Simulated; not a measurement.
**PdPt: what changed settings do**

All trials start from this input:

```yaml
crystal:
  lattice:
    - [1.3834012978, 0.7987071117, 4.5603668681]
    - [-1.3834012978, 0.7987071117, 4.5603668681]
    - [0.0, -1.5974142233, 4.5603668681]
  atoms:
    - { symbol: Pd, position: [0.0, 0.0, 0.0] }
    - { symbol: Pt, position: [0.5, 0.5, 0.5] }
basis:
  ecutwfc: 420
kpoints:
  mp_grid: { grid: [6, 6, 6] }
hamiltonian:
  xc: pbe
scf:
  occupations: { method: gaussian, width: 0.1 }
output:
  forces: true
  stress: true
  eigenvalues: true
```

Command:

```bash
dft run input.yaml --threads 1 --pin off --max-ram 1331MiB --backend cpu --events-out ev --progress --plain --runs-dir out
```

The run converges in 7 SCF iterations on 32 irreducible k-points: pressure 3.74 GPa, no gap.

The inputs are trials, many of them unsound on purpose. Their numbers show the effect of the settings and aren't properties of the material. Each trial's input is given as a difference from the reference's; energies are extrapolated to zero smearing where there is one, and pressure is positive in compression.

Problem. Trial 1:

```diff
 kpoints:
-  mp_grid: { grid: [6, 6, 6] }
+  mp_grid: { grid: [1, 1, 3] }
 hamiltonian:
-  xc: pbe
+  xc: pw92
 scf:
+  convergence: { dr2_threshold: "1e-9 eV" }
+relax:
+  adjacent_minimum: "off"
+  f_tol: 0.06
+  max_steps: 5
```

What happens?

Solution. The relaxation ends after 1 step and 13 SCF iterations, 0.00 meV per atom in free energy under its start, at 15.12 Å³/atom: pressure -10.63 GPa, no gap. It warns that the SCF threshold is loose for the stress; that the mesh lowers the symmetry.

Problem. Trial 2:

```diff
-basis:
-  ecutwfc: 420
+basis: {}
 kpoints:
-  mp_grid: { grid: [6, 6, 6] }
+  mp_grid: { grid: [1, 4, 4] }
 scf:
-  occupations: { method: gaussian, width: 0.1 }
+  occupations: { method: methfessel_paxton }
```

How does this run end?

Solution. The run converges in 10 SCF iterations on 7 irreducible k-points: energy 211 meV per atom below the reference, pressure 1.89 GPa, no gap. It warns that the mesh lowers the symmetry.

Problem. Trial 3:

```diff
 kpoints:
-  mp_grid: { grid: [6, 6, 6] }
+  mp_grid: { grid: [3, 3, 3] }
 scf:
-  occupations: { method: gaussian, width: 0.1 }
+  occupations: { method: methfessel_paxton, width: 0.17 }
```

What happens?

Solution. The run converges in 8 SCF iterations on 6 irreducible k-points: energy 325 meV per atom above the reference, pressure 6.98 GPa, no gap.

Problem. Trial 4:

```diff
 crystal:
   lattice:
-    - [1.3834012978, 0.7987071117, 4.5603668681]
-    - [-1.3834012978, 0.7987071117, 4.5603668681]
-    - [0.0, -1.5974142233, 4.5603668681]
+    - [1.4451617641, 0.8343645335, 4.7639595528]
+    - [-1.4451617641, 0.8343645335, 4.7639595528]
+    - [0.0, -1.668729067, 4.7639595528]
 basis:
-  ecutwfc: 420
+  ecutwfc: 0
 hamiltonian:
-  xc: pbe
+  xc: lda
+  pseudopotentials: { kind: nc, frozen_core: stored }
 scf:
+  mixing: { algorithm: msr1, beta: 0.41, ndim: 6, preconditioner: kerker }
+  initial_density: { chi_scale: 0, normalization: atom }
+  max_iter: 61
```

What does the program give?

Solution. The program refuses the input:

```text
Error: inconsistent input (hamiltonian.pseudopotentials.frozen_core, hamiltonian.pseudopotentials.kind): the key says how the frozen core of a PAW file is taken — remove the key, or set kind: paw or paw_fr
```

Next try, with these keys changed back:

```diff
 hamiltonian:
-  pseudopotentials: { kind: nc, frozen_core: stored }
```

The program refuses the input:

```text
Error: invalid value for `basis.ecutwfc`: must be finite and > 0; got 0 eV
```

Next try, with these keys changed back:

```diff
 basis:
-  ecutwfc: 0
+  ecutwfc: 420
```

The run converges in 11 SCF iterations on 32 irreducible k-points: pressure -30.16 GPa, no gap.

Problem. Trial 5:

```diff
 basis:
-  ecutwfc: 420
+  ecutwfc: "14 Ha"
 scf:
-  occupations: { method: gaussian, width: 0.1 }
+  occupations: { method: gaussian, width: 0.0026 }
+  n_extra_bands: 3
+accuracy: medium
```

What happens?

Solution. The run converges in 12 SCF iterations on 32 irreducible k-points: energy 3.13 meV per atom above the reference, pressure 3.67 GPa, no gap. It warns that the cutoff lies under the recommended one, 420 eV for these potentials.

Problem. Trial 6:

```diff
 basis:
-  ecutwfc: 420
+  ecutwfc: "15 Ry"
 hamiltonian:
-  xc: pbe
+  xc: revpbe
 scf:
-  occupations: { method: gaussian, width: 0.1 }
+  occupations: { method: fermi_dirac, width: "300 K" }
+  mixing: { beta: 0.089, ndim: 4 }
+  initial_density: { chi_scale: 0, normalization: atom }
+  max_iter: 30
+  convergence: { dr2_threshold: "1e-6 eV" }
```

What happens?

Solution. The run converges in 11 SCF iterations on 32 irreducible k-points: pressure 9.27 GPa (unreliable at so low a cutoff), no gap. It warns that the cutoff lies under the recommended one, 420 eV for these potentials; that the SCF threshold is loose for the forces; that the SCF threshold is loose for the stress.

Problem. Trial 7:

```diff
 hamiltonian:
+  functional: pbe
 scf:
+  max_iter: 71
```

What does the program give?

Solution. The program refuses the input:

```text
Error: YAML parse error: error: line 15 column 3: unknown field `functional`, expected one of xc, dispersion, noncollinear_xc, pseudopotentials, hubbard, deformation_potential_offset, integrals
```

Problem. Trial 8:

```diff
 basis:
-  ecutwfc: 420
+  ecutwfc: "26 Ry"
 kpoints:
-  mp_grid: { grid: [6, 6, 6] }
+  mp_grid: { grid: [2, 4, 1], shift: [0.5, 0.5, 0.5] }
 hamiltonian:
+  pseudopotentials: { kind: nc }
 scf:
-  occupations: { method: gaussian, width: 0.1 }
+  occupations: { method: gaussian, width: "0.005 Ry" }
+  mixing: { algorithm: anderson, beta: 0.23 }
+  initial_density: { chi_scale: 0, normalization: atom }
+  max_iter: 67
```

What does the program give?

Solution. The run converges in 19 SCF iterations on 4 irreducible k-points: pressure -4.18 GPa (unreliable at so low a cutoff), no gap. It warns that the cutoff lies under the recommended one, 1143 eV for these potentials; that the mesh lowers the symmetry.